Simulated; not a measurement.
## InRh: the effect of functional

The system is InRh.

```
In Rh
1.0
     3.25868    0.00000    0.00000
     0.00000    3.25868    0.00000
     0.00000    0.00000    3.25868
In Rh
1 1
Direct
  0.50000 0.50000 0.50000
  0.00000 0.00000 0.00000
```

The cell isn't the ideal one: volume scaled by 1.06.

Alike in all runs:

- Program: an electronic-structure code
- Task: single point
- Potentials or basis: all-electron LAPW, scalar-relativistic
- Cutoff: 251 eV (chosen from the basis error)
- Basis error allowed: 0.001 eV/atom
- k mesh: 8 × 8 × 8
- Occupations: fermi-dirac, width 0.05 eV
- Spin: no spin polarisation

| functional | pressure (GPa) |
| --- | --- |
| LDA | -13.7 |
| PBEsol | -9.6 |
| r2SCAN | ? |

Task: What does the run with functional r2SCAN give?

Result: Pressure -7.5 GPa.

Run times: 3 timed runs behind this (inputs of 2 atoms) took 11 to 21 s of wall time each, on one thread of Intel Xeon at 2.7 GHz. The hosts were shared, so the times are rough. The program was a development build.
